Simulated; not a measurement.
# HfRh$_{3}$: do energies and stresses tell the same story?

The calculation used DFT PBE, scalar-relativistic, plane waves, PAW.

Plane waves to 420 eV, a k mesh through Γ of 12×12×12 on the computed 4-atom cell and Gaussian smearing (0.10 eV); no spin polarisation.

Relaxed cell: Pm-3m, a = 3.946 Å, b = 3.946 Å, c = 3.946 Å, α = 90.00°, β = 90.00°, γ = 90.00°, 4 atoms in the primitive cell. Whether it is the stable form of this composition wasn't checked.

Energies at zero smearing and pressures from the stress tensor, at volumes with shape and atoms relaxed:
```csv
V (Å³/atom),E − E(first) (meV/atom),P (GPa)
13.519,0.00,37.80
13.980,-90.79,25.77
14.441,-149.84,15.66
14.902,-182.18,7.15
15.363,-192.04,-0.01
15.824,-182.98,-6.03
16.285,-158.01,-11.10
16.899,-104.30,-16.61
```

Question: Check P = −dE/dV between neighbouring volumes, and get the bulk modulus from the pressures alone.

Answer: With 1 eV/Å³ = 160.2 GPa:
```json
{"middle V (Å³/atom)": "13.750", "−ΔE/ΔV (GPa)": "31.561", "mean P (GPa)": "31.785"}
{"middle V (Å³/atom)": "14.211", "−ΔE/ΔV (GPa)": "20.527", "mean P (GPa)": "20.717"}
{"middle V (Å³/atom)": "14.672", "−ΔE/ΔV (GPa)": "11.242", "mean P (GPa)": "11.408"}
{"middle V (Å³/atom)": "15.132", "−ΔE/ΔV (GPa)": "3.428", "mean P (GPa)": "3.573"}
{"middle V (Å³/atom)": "15.593", "−ΔE/ΔV (GPa)": "-3.150", "mean P (GPa)": "-3.022"}
{"middle V (Å³/atom)": "16.054", "−ΔE/ΔV (GPa)": "-8.681", "mean P (GPa)": "-8.568"}
{"middle V (Å³/atom)": "16.592", "−ΔE/ΔV (GPa)": "-14.005", "mean P (GPa)": "-13.856"}
```

The two differ by 0.22 GPa at most. The mean of two end pressures misses the average over a step by about ΔV² P″/12, up to 0.17 GPa here; with that taken off 0.05 GPa remains. The stress is the derivative of the free energy, not of the energy at zero smearing, and with free energies 0.01 GPa remains. Around V = 15.363 Å³/atom, the two neighbours give B = −V ΔP/ΔV = 15.363 × 13.19 / 0.922 = 219.8 GPa, against B0 = 218.7 GPa from the Birch–Murnaghan fit of the energies.

Spin–orbit coupling is left out, which can shift energies with elements as heavy as these.

Wall times with 4 atoms in the input, where recorded: PBE single point (8 runs), 22 s to 2.1 min each; PBE cell relaxation, 2.8 min. They ran on one thread of Intel Xeon at 2.5 GHz (Skylake/Cascade Lake). Launch command: `dft run input.yaml --threads 1 --pin off --max-ram 2560MiB --backend cpu --events-out ev --progress --plain --runs-dir out`. Each time covers all that its run computed. The hosts were shared with other jobs. The program was a development build.
